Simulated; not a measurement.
Input of a run:

File input.yaml:

```yaml
crystal:
  lattice:
    - [0.0, 2.179, 2.179]
    - [2.179, 0.0, 2.179]
    - [2.179, 2.179, 0.0]
  atoms:
    - { symbol: Si, position: [0.0, 0.0, 0.0] }
    - { symbol: C, position: [0.75, 0.75, 0.75] }
kpoints:
  mp_grid: { grid: [10, 10, 10] }
scf:
  occupations: { method: gaussian, width: 0.026 }
hamiltonian:
  xc: pbe
  pseudopotentials: { kind: all_electron, lapw: { basis_error: 0.001 } }
output:
  forces: true
  stress: true
  eigenvalues: true
```

Potentials or basis: all-electron LAPW, scalar-relativistic.

Command:

```console
$ dft run input.yaml --threads 1 --pin off --max-ram 3072MiB --backend cpu --events-out ev --progress --plain --runs-dir out
```

(1) Estimate the pressure.

(2) Estimate the band gap on the k mesh.

## Answers

(1) 3.3 GPa.

(2) 1.36 eV, indirect (least direct gap 4.55 eV).

**The experiment to reproduce.**

From “Insight into the structural, elastic and electronic properties of a new orthorhombic 6O-SiC polytype”, 2020, pmc:7200658, for a bulk crystal of SiC: band gap 2.4 eV (indirect).

A measured gap of SiC is 2.4 eV (indirect; quoted in “Insight into the structural, elastic and electronic properties of a new orthorhombic 6O-SiC polytype”, 2020, pmc:7200658); the calculated 1.36 eV misses it by -1.04 eV. The value is that of PBE on a finite k mesh, which can miss the band edges, without temperature or zero-point motion. Semilocal functionals fall short of measured gaps as a rule.

Time and hardware: the PBE single point behind this (2 atoms in its input) needed 12 s (wall time) on one thread of Intel Xeon at 2.5 GHz (Skylake/Cascade Lake), with a peak memory of 0.27 GiB. The host was shared, and the program was a development build.
